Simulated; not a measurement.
Stress against strain in HfB₂

```
CELL_PARAMETERS angstrom
3.14000 0.00000 0.00000
-1.57000 2.71932 0.00000
0.00000 0.00000 3.48000
ATOMIC_POSITIONS crystal
Hf 0.00000 0.00000 0.00000
B 0.33333 0.66667 0.50000
B 0.66667 0.33333 0.50000
```

Atoms are numbered in the order listed.

Conventional cell: a = 3.140 Å, b = 3.140 Å, c = 3.480 Å, α = 90.00°, β = 90.00°, γ = 120.00°. Around Hf (atom 1) lie 12 B at 2.51 Å. Around B (atom 2) lie 3 B at 1.81 Å.

The cell is COD entry 1510711, as deposited and not checked against the literature; nothing was relaxed.

Spin–orbit coupling is left out, though it moves levels of the heavy atoms by tenths of an eV or more.

The calculation used DFT, PBE, all-electron LAPW, scalar-relativistic.

Numerical set-up: a Γ-centred 13×13×11 k mesh, Fermi–Dirac smearing of 0.05 eV, basis error target 0.5 meV/atom, no spin polarisation.

The strain is applied along the Cartesian axes of the cell as listed (the other components stay zero). Fractional coordinates are held (clamped ions).

σ is the change of stress from the unstrained cell, whose pressure is 1.43 GPa (positive in compression); in σ tension is positive, so slopes are stress–strain coefficients at that pressure. In a metal the k mesh adds noise.

Only quantities that a quadratic follows smoothly over the whole series are listed; rougher ones are left out.

```csv
εzz,σzz (GPa),σxx (GPa)
-0.0300,-14.65,-4.27
-0.0200,-9.52,-2.73
0.0000,0.00,0.00
0.0100,4.40,1.21
0.0200,8.54,2.35
0.0300,12.44,3.40
```

(1) Fit the series and read off the stiffness at zero strain.

(2) One run, at εzz = -0.0100, is withheld. Predict its row.

## Answers

(1) Least-squares fits y = p0 + p1 x + p2 x² to the rows give σzz (GPa): p1 = 452, p2 = -1200; σxx (GPa): p1 = 128, p2 = -480. So C33 = 452 GPa and C13 = 128 GPa, for these axes.

(2) The fits give -4.64, -1.33; the run gave -4.66, -1.30.

Run times: 7 timed runs behind this (inputs of 3 atoms) took 21 to 36 s of wall time each (median 34 s), on one thread of Intel Xeon 6975P-C (Granite Rapids) or Intel Xeon Platinum 8375C (Ice Lake), where recorded. Launch command of the longest: `dft run input.yaml --threads 1 --pin off --max-ram 6144MiB --backend cpu --events-out ev --progress --plain --runs-dir out`. Some hosts were shared with other jobs. The program was a development build.
